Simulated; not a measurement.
# What a change of settings does to a run on Ac

The cell comes from COD entry 9008458, which wasn't checked; take it as a given geometry.

First run: DFT, r2SCAN, all-electron LAPW, scalar-relativistic.

```yaml
crystal:
  lattice:
    - [0.0, 2.6555, 2.6555]
    - [2.6555, 0.0, 2.6555]
    - [2.6555, 2.6555, 0.0]
  atoms:
    - { symbol: Ac, position: [0.0, 0.0, 0.0] }
kpoints:
  mp_grid: { grid: [11, 11, 11] }
  band_path:
    path:
      - [0.0, 0.0, 0.0]
      - [0.5, 0.0, 0.5]
      - [0.625, 0.25, 0.625]
      - [0.375, 0.375, 0.75]
      - [0.0, 0.0, 0.0]
      - [0.5, 0.5, 0.5]
      - [0.5, 0.25, 0.75]
      - [0.5, 0.0, 0.5]
    npoints: 5
scf:
  occupations: { method: fermi_dirac, width: 0.05 }
hamiltonian:
  xc: r2scan
  pseudopotentials: { kind: all_electron, lapw: { basis_error: 0.001 } }
output:
  forces: true
  stress: true
  eigenvalues: true
```

Result: converged; pressure 6.59 GPa; 8 SCF iterations.

Spin–orbit coupling is left out, though it moves levels of the heavy atoms by tenths of an eV or more.

A second input differs as follows:

```diff
@@ -5,5 +5,5 @@
     - [2.6555, 2.6555, 0.0]
   atoms:
-    - { symbol: Ac, position: [0.0, 0.0, 0.0] }
+    - { symbol: Ac, position: [0.0, 0.0, 0.0], spin: 2.0 }
 kpoints:
   mp_grid: { grid: [11, 11, 11] }
@@ -21,4 +21,5 @@
 scf:
   occupations: { method: fermi_dirac, width: 0.05 }
+  max_iter: 80
 hamiltonian:
   xc: r2scan
```

Task: What is wrong with it, and what does the program do?

Result: The fault is a moment without spin polarisation. The run refused before any iteration. The log ends:
```
Error: inconsistent input (magnetization.spin_polarized): false but per-atom `spin:`, `per_species`, `initial_magnetization`, `magnetic_field`, or `spin_locking` is set
```
